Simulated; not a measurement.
Input for the program (plane-wave DFT, PAW):

```yaml
crystal:
  lattice:
    - [0.00328325, 2.8834358, 2.60213265]
    - [2.83801275, 0.0, 2.6054159]
    - [2.8347295, 2.8834358, 0.00328325]
  atoms:
    - { symbol: In, position: [0.0052539405, -0.0052539405, 0.0052539405] }
    - { symbol: P, position: [0.4947460595, 0.5052539405, 0.4947460595] }
basis:
  ecutwfc: 420
kpoints:
  mp_grid: { grid: [12, 12, 12] }
hamiltonian:
  xc: pbe
scf:
  occupations: { method: gaussian, width: 0.1 }
output:
  forces: true
  stress: true
  eigenvalues: true
```

Launched with
```bash
dft run input.yaml --threads 1 --pin off --max-ram 1331MiB --backend cpu --events-out ev --progress --plain --runs-dir out
```

Theory: DFT PBE, scalar-relativistic, plane waves, PAW.

From the run's log, abridged (iterations and final results):

```
SCF iter   1: F=—  HF=-6353.425286 eV  |F-HF|=—  |Δ(HF+E_count)|=         —  Δρ=2.36e-3  dr2=4.50e-3  ethr=1.77e-3  ⟨swp⟩=5.9  Hψ=39509  notcnv=0
SCF iter   2: F=—  HF=-6353.423358 eV  |F-HF|=—  |Δ(HF+E_count)|=   1.93e-3  Δρ=1.33e-3  dr2=1.21e-3  ethr=2.50e-5  ⟨swp⟩=2.6  Hψ=14535  notcnv=0
SCF iter   3: F=—  HF=-6353.423143 eV  |F-HF|=—  |Δ(HF+E_count)|=   2.15e-4  Δρ=4.75e-4  dr2=1.17e-4  ethr=6.74e-6  ⟨swp⟩=2.8  Hψ=10340  notcnv=0
SCF iter   4: F=—  HF=-6353.423150 eV  |F-HF|=—  |Δ(HF+E_count)|=   7.73e-6  Δρ=2.44e-4  dr2=1.86e-5  ethr=6.49e-7  ⟨swp⟩=2.0  Hψ=7625  notcnv=0
SCF iter   5: F=—  HF=-6353.423161 eV  |F-HF|=—  |Δ(HF+E_count)|=   1.04e-5  Δρ=7.63e-5  dr2=2.13e-6  ethr=1.03e-7  ⟨swp⟩=2.0  Hψ=10670  notcnv=0
SCF iter   6: F=—  HF=-6353.423161 eV  |F-HF|=—  |Δ(HF+E_count)|=   1.70e-7  Δρ=2.53e-5  dr2=2.49e-7  ethr=1.19e-8  ⟨swp⟩=2.5  Hψ=10870  notcnv=0
SCF iter   7: F=-6353.423161 eV  HF=-6353.423161 eV  |F-HF|=5.18e-9  |Δ(HF+E_count)|=   5.03e-8  Δρ=4.39e-6  dr2=7.42e-9  ethr=5.56e-10  ⟨swp⟩=6.3  Hψ=30060  notcnv=0
SCF 1 converged in 7 iterations: F = -6353.423161 eV  dr2 = 7.42e-9
SCF converged after 7 iterations
Free energy (F): -6353.423161 eV
Harris-Foulkes:  -6353.423161 eV  (|F-HF|=5.18e-9)
Internal energy: -6353.417628 eV  (E = F + TS)
E sigma→0 (E₀):  -6353.420394 eV
Entropy (-TS):   -0.005532 eV (-2.766 meV/atom)
Fermi energy:    9.162212 eV
--- Per-component energies (eV) ---
  E_band       = -14.678685
  E_kinetic    = 312.246189
  E_local      = -1201.691681  (includes V_loc(G=0)·N_el)
  E_nonlocal   = 401.688917
  E_hartree    = 472.183070
  E_xc         = -276.270106
  E_vxc        = -159.484949  (∫ρ·V_xc dr)
  E_paw        = -4724.908505  (= ΣΔE_a)
  E_vpaw       = -311.806582  (= ΣTr[D̂ρ^β])
  E_aug_tail   = 0.000029  (compensation charges beyond the density's cutoff)
  E_ewald      = -1336.665542
  E_smearing   = -0.005532  (= −TS)
--- Forces (eV/Å), atoms counted from 1 ---
  atom   1  In     0.00000000     0.03507485     0.00000000
  atom   2  P      0.00000000    -0.03507374     0.00000000
--- Stress (GPa, compression-positive) ---
       -2.337841       0.000000      -0.070652
        0.000000      -3.169082       0.000000
       -0.070652       0.000000       9.509143
  P = ⅓ Tr σ = 1.3341 GPa (13.341 kbar)
--- Band table (eV; the first three rows and the last of 476) ---
  k-point 0: bands = ["-5.1698", "-5.1030", "-5.0942", "-5.0892", "-5.0443", "-2.8278", "8.2546", "9.1151", "9.2295", "9.7580", "16.0229", "16.1350", "16.4854"]
  k-point 1: bands = ["-5.1714", "-5.1002", "-5.0940", "-5.0866", "-5.0433", "-2.7444", "7.6731", "8.7901", "9.1634", "10.6290", "15.3982", "15.6316", "16.3568"]
  k-point 2: bands = ["-5.1770", "-5.1061", "-5.0914", "-5.0688", "-5.0392", "-2.4962", "6.4094", "8.8185", "9.1220", "11.5427", "14.3677", "14.6602", "16.1016"]
  k-point 475: bands = ["-5.4942", "-5.1123", "-5.0213", "-4.9733", "-4.9646", "0.8495", "4.2201", "6.1447", "6.4679", "6.6803", "12.7235", "18.5065", "18.9872"]
```

The run converged.

Time and hardware: the PBE single point behind this (2 atoms in its input) took 37 s of wall time on one thread (processor not recorded). The program was a development build.
